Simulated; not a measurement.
**SnO2: one atom moved along a line**

Level of theory: DFT LDA, scalar-relativistic, plane waves, PAW. Settings: plane waves to 420 eV, k-mesh 6×6×8 (Γ-centred), Gaussian smearing 0.05 eV. No spin polarisation. Energies are free energies at this smearing, counted from the undisturbed cell; pressure is positive in compression.

The starting cell (relaxed at this level):

```
Sn O
1.0
     4.72127    0.00000    0.00000
     0.00000    4.72425    0.00000
     0.00000    0.00000    3.19002
Sn O
2 4
Direct
  0.50000 0.50000 0.50000
  0.00000 0.00000 0.00000
  0.30557 0.30657 0.00000
  0.80557 0.19343 0.50000
  0.19443 0.80657 0.50000
  0.69443 0.69343 0.00000
```

Atom 1 (Sn) is moved by x along the Cartesian unit vector (0.000, 1.000, 0.000); the cell and all other atoms stay fixed.

```csv
x (Å),ΔE (meV/cell),force along x on the moved atoms (eV/Å),pressure (GPa),gap on the mesh (eV)
-0.1000,120.8,2.41,0.6,1.06
-0.0500,30.2,1.21,?,?
0.0000,0.0,0.00,0.0,1.16
0.0250,7.6,-0.60,0.0,1.15
0.0625,47.2,-1.51,0.2,1.12
0.0750,68.0,-1.81,0.4,1.10
0.0875,?,-2.11,?,1.08
```

By symmetry 0.1000 repeats -0.1000, -0.0750 repeats 0.0750, 0.0500 repeats -0.0500, -0.0250 repeats 0.0250 in energy; the slope of the energy along the path changes sign there.

(1) Give the withheld values.

Results:

(1) pressure (GPa) at x (Å) = -0.0500: 0.2; gap on the mesh (eV) at x (Å) = -0.0500: 1.13; ΔE (meV/cell) at x (Å) = 0.0875: 92.5; pressure (GPa) at x (Å) = 0.0875: 0.5.

Cost: 7 runs of about 3.8 core-minutes in all, on Intel Xeon Processor @ 2.50GHz (Skylake/Cascade Lake) (shared hosts).